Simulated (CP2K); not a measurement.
P2Ru: single point with PBEsol

P2Ru:

```
Ru P
1.0
     5.11690    0.00000    0.00000
     0.00000    5.89150    0.00000
     0.00000    0.00000    2.87090
Ru P
2 4
Direct
  0.50000 0.50000 0.50000
  0.00000 0.00000 0.00000
  0.33830 0.87270 0.50000
  0.66170 0.12730 0.50000
  0.83830 0.62730 0.00000
  0.16170 0.37270 0.00000
```

| Item | Value |
| --- | --- |
| Program | CP2K 2026.2 |
| Task | single point |
| Functional | PBEsol |
| Potentials or basis | POTENTIAL_UZH Ru GTH-PBE-q16, P GTH-PBE-q5; TZVP-MOLOPT-PBE-GTH basis |
| Density cutoff | 6123 eV |
| k mesh | 5 × 5 × 9 |
| Occupations | fermi-dirac, width 0.05 eV |
| Spin | no spin polarisation |
| SCF solver | diagonalisation with k points |
| Quickstep method | GPW |
| EPS_DEFAULT | 1.0E-10 |
| EPS_SCF | 1.0E-6 |
| MAX_SCF | 100 |
| SCF_GUESS | ATOMIC |
| k points reduced by the point group | yes |
| Mesh centred on Gamma | yes |
| CHOLESKY | OFF |
| EPS_EIGVAL | 1.0E-7 |
| MIXING METHOD | BROYDEN_MIXING |
| MIXING ALPHA | 0.4 |
| NBUFFER | 8 |
| NGRIDS | 5 |
| Basis sets | Ru TZVP-MOLOPT-PBE-GTH-q16, P TZVP-MOLOPT-PBE-GTH-q5 |
| Potentials | Ru GTH-PBE-q16 of POTENTIAL_UZH, P GTH-PBE-q5 of POTENTIAL_UZH |
| ADDED_MOS | [24] |
| MPI ranks | 4 |
| REL_CUTOFF (Ry) | 60 Ry |
| MIXING BETA (1/bohr) | 1.5 1/bohr |
| CUTOFF of the grids | 450 Ry |

```yaml
Pressure: 0.5 GPa
Largest_force: 0.225 eV/Å
Band_gap_on_the_k_mesh: 0.65 eV, indirect (least direct gap 1.00 eV)
Mulliken_charges: Ru -0.58; P +0.29 e
Hirshfeld_charges: Ru +0.05; P -0.03 e
```

Forces in eV/Å, atoms in the order of the input:
```
Ru   0.000  0.000  0.000
Ru   0.000  0.000  0.000
P   -0.079 -0.210  0.000
P    0.079  0.210  0.000
P   -0.079  0.210  0.000
P    0.079 -0.210  0.000
```

Stress tensor (GPa, compression positive):
```
 0.74  0.00  0.00
 0.00 -0.48  0.00
 0.00  0.00  1.20
```

Levels at points of the mesh, in eV from the valence-band top:
| k point | band 24 | band 25 | band 26 | band 27 | band 28 | band 29 |
| --- | --- | --- | --- | --- | --- | --- |
| (0.00, 0.00, 0.00) | -0.67 | -0.34 | -0.05 | 1.77 | 3.30 | 3.72 |

Run time: 32 s on 4 MPI ranks on Arm Neoverse V2, on a shared host.

Caveat: Mulliken charges move with the basis; the potentials were made for another functional, which shifts forces and pressure; an odd mesh through Γ misses points on the zone boundary, where band edges often lie; the basis of atomic orbitals isn't converged, which shifts pressures, moduli and gaps.
